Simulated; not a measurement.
The system is NbPd3.

```
Pd Nb
1.0
    -1.93500    1.93500    3.98000
     1.93500   -1.93500    3.98000
     1.93500    1.93500   -3.98000
Pd Nb
3 1
Direct
  0.50000 0.50000 0.00000
  0.25000 0.75000 0.50000
  0.75000 0.25000 0.50000
  0.00000 0.00000 0.00000
```

* Program: an electronic-structure code
* Task: single point
* Functional: PBEsol
* Potentials or basis: built-in PAW
* Cutoff: 420 eV (not typed: the program's choice for these potentials)
* k mesh: 10 × 10 × 10
* Occupations: fermi-dirac, width 0.05 eV
* Spin: no spin polarisation

On this cell: pressure 1.0 GPa; largest force under 0.003 eV/Å; band gap on the k mesh none (metal or under the smearing width).

The same run follows on a disturbed copy (atoms moved at random, drawn with an rms of 0.05 Å):

```
Pd Nb
1.0
    -1.93500    1.93500    3.98000
     1.93500   -1.93500    3.98000
     1.93500    1.93500   -3.98000
Pd Nb
3 1
Direct
  0.51623 0.50610 0.01283
  0.25004 0.74811 0.50167
  0.74844 0.25600 0.50711
  0.00589 0.01932 0.03037
```

Q: What does the disturbed cell give?

A: The energy (extrapolated to zero smearing) moves by +10.9 meV/atom; pressure 1.6 GPa; largest force 0.605 eV/Å; band gap on the k mesh none (metal or under the smearing width).

Forces in eV/Å, atoms in the order of the input:
```
Pd   0.236 -0.233 -0.506
Pd   0.406  0.127  0.236
Pd  -0.109  0.226  0.159
Nb  -0.534 -0.119  0.111
```

Stress tensor (GPa, compression positive):
```
 1.55 -0.12 -0.18
-0.12  1.71  0.15
-0.18  0.15  1.39
```

Caveats: the PAW data sets come from PBE, with cores solved anew for the run's functional, which leaves a small shift of forces and pressure.

Timing: of two timed runs behind this (PBEsol single point; inputs of 4 atoms), the shorter needed 10 s of wall time and the longer 75 s, on one thread of Intel Xeon at 2.3 GHz. Launch command: `dft run input.yaml --threads 1 --pin off --max-ram 3584MiB --backend cpu --events-out ev --progress --plain --runs-dir out`. The hosts were shared, and the program was a development build.
